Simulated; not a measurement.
Write the native input for the program that does the following.

```yaml
Task: relaxation of cell and atoms
Functional: PBE
Potentials_or_basis: built-in PAW
Cutoff: "420 eV (not typed: the program's choice for these potentials)"
k_mesh: 7 × 7 × 7
Occupations: fermi-dirac, width 0.05 eV
Spin: no spin polarisation
```

Crystal: ScF3.

```
Sc F
1.0
     4.01245    0.00000    0.00000
     0.00000    4.01245    0.00000
     0.00000    0.00000    4.01245
Sc F
1 3
Direct
  0.00000 0.00000 0.00000
  0.00000 0.00000 0.50000
  0.00000 0.50000 0.00000
  0.50000 0.00000 0.00000
```

These files were run (other wordings do the same):

input.yaml

```yaml
crystal:
  lattice:
    - [4.01245, 0.0, 0.0]
    - [0.0, 4.01245, 0.0]
    - [0.0, 0.0, 4.01245]
  atoms:
    - { symbol: Sc, position: [0.0, 0.0, 0.0] }
    - { symbol: F, position: [0.0, 0.0, 0.5] }
    - { symbol: F, position: [0.0, 0.5, 0.0] }
    - { symbol: F, position: [0.5, 0.0, 0.0] }
hamiltonian:
  xc: pbe
  pseudopotentials: { kind: paw }
kpoints:
  mp_grid: { grid: [7, 7, 7] }
scf:
  occupations: { method: fermi_dirac, width: 0.05 }
output:
  forces: true
  stress: true
  eigenvalues: true
relax:
  f_tol: 0.01
  max_steps: 40
  cell: { stress_tol: 0.05 }
```

Potentials or basis: built-in PAW.

Launch:

```sh
$ dft run input.yaml --threads 2 --pin off --max-ram 5632MiB --backend cpu --events-out ev --progress --plain --runs-dir out
```

Results of the run:

```json
{
  "Relaxed volume": "16.76 Å³/atom",
  "Relaxed cell": "a = 4.062 Å, b = 4.062 Å, c = 4.062 Å, α = 90.00°, β = 90.00°, γ = 90.00°",
  "Space group after relaxing (to 0.05 Å)": "Pm-3m (No. 221)",
  "Energy gained by relaxing": "6.8 meV/atom",
  "Ionic steps": "6",
  "Pressure after relaxing": "0.0 GPa",
  "Band gap on the k mesh": "6.17 eV, indirect (least direct gap 6.66 eV)"
}
```

Caveat: odd divisions of the mesh miss points on the zone boundary, where band edges often lie, so the gap on the mesh can be too wide; the plane-wave basis is chosen anew once the cell has moved, so the energies of steps on either side of that aren't comparable; the pressure holds a Pulay correction of +0.5 GPa for the finite cutoff.

It took 11 s on 2 threads of Intel(R) Xeon(R) Processor @ 2.70GHz (shared host), peak memory 0.37 GiB.
